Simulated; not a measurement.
SrN₂, DFT, PBEsol, PAW with the program's default frozen-core files, scalar-relativistic, run on 1 thread of Arm Neoverse V2 on a shared host.

The cell comes from COD entry 1534678, which wasn't checked; take it as a given geometry. The listed cell was then made from it by scaling, straining or moving an atom.

Command: `dft run input.yaml --threads 1 --pin off --max-ram 4096MiB --backend cpu --events-out ev --progress --plain --runs-dir out`

```yaml
crystal:
  lattice:
    - [-1.867831, 1.867831, 3.1413]
    - [1.867831, -1.867831, 3.1413]
    - [1.867831, 1.867831, -3.1413]
  atoms:
    - { symbol: Sr, position: [0.0, 0.0, 0.0] }
    - { symbol: "N", position: [0.4024, 0.4024, 0.0] }
    - { symbol: "N", position: [0.5976, 0.5976, 0.0] }
kpoints:
  mp_grid: { grid: [11, 11, 11] }
scf:
  occupations: { method: fermi_dirac, width: 0.01 }
hamiltonian:
  xc: pbesol
  pseudopotentials: { kind: paw }
output:
  forces: true
  stress: true
  eigenvalues: true
  efg: { contact_densities: true }
  write_density: true
  write_potential: true
  elf: true
  volumetric_format: npy
```

Task: How large is the problem that the program sets up?

Result: 126 irreducible k-points, 855 plane waves at Γ, 14 bands.

Task: Estimate the wall time and the peak memory.

Result: 7.2 s of wall time for 6 SCF iterations, with a peak of 0.38 GiB. Times on shared machines scatter by tens of per cent.

Task: And the same cell and mesh by all-electron PAW (datasets made for this crystal), asked for forces, stress, eigenvalues, efg, on the same hardware?

Result: 53 s, peak memory 1.3 GiB.
